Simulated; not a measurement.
## LaCo2As2: strain and displacement

```xyz
5
Lattice="-2.0222 2.0222 5.2600 2.0222 -2.0222 5.2600 2.0222 2.0222 -5.2600" Properties=species:S:1:pos:R:3 pbc="T T T"
La    0.0000    0.0000    0.0000
Co    0.0000    2.0222    2.6300
Co    2.0222    0.0000    2.6300
As    0.0000    0.0000    3.8081
As    0.0000    0.0000    6.7119
```

Atoms are numbered in the order listed.

The structure is an experimental refinement, used without relaxation.

The magnetic state is the one reached from the start moments; no search over orders was made, so it needn't be the ground state.

No spin–orbit coupling, which matters for the heavy atoms here.

All numbers below come from an electronic-structure code, DFT, PBE, all-electron LAPW, scalar-relativistic.

Settings: a Γ-centred 12×12×12 k mesh, Fermi–Dirac smearing of 0.08 eV, basis error target 0.5 meV/atom, spin-polarised from start moments Co2 2, Co3 2 μB.

The unchanged cell is at 1.37 GPa.

In a metal, stresses and small energies carry noise from the k mesh.

x, y and z are the Cartesian axes of the cell as listed; fractional coordinates follow a strain, and an engineering shear is twice the off-diagonal strain component.

Task: With this change (atom 1 (La) moved by (0.0289, 0.0289, 0.0289) Å), what becomes of the energy and stress and forces and moment?

Result: Energy change +1 meV/atom; stress change (xx, yy, zz, yz, xz, xy) 0.05, 0.05, 0.05, 0.02, 0.02, 0.03 GPa, compression positive; change of the force on La1 (-0.146, -0.146, -0.147) eV/Å; moment 1.63 → 1.63 μB.

Task: What force constant does this one finite step give for La1 along its displacement (all its periodic images move with it)?

Result: k = −ΔF·u/|u|² = 5.07 eV/Å², so the force pulls the atom back.

Time and hardware: of two timed runs behind this (inputs of 5 atoms), the shorter took 6.4 min of wall time and the longer 47 min, on 2 threads of AMD EPYC 7R43 (Zen 3) or Intel Xeon 6975P-C (Granite Rapids). Launch command: `dft run input.yaml --threads 2 --pin off --max-ram 10240MiB --backend cpu --events-out ev --progress --plain --runs-dir out`. The hosts were shared, and the program was a development build.
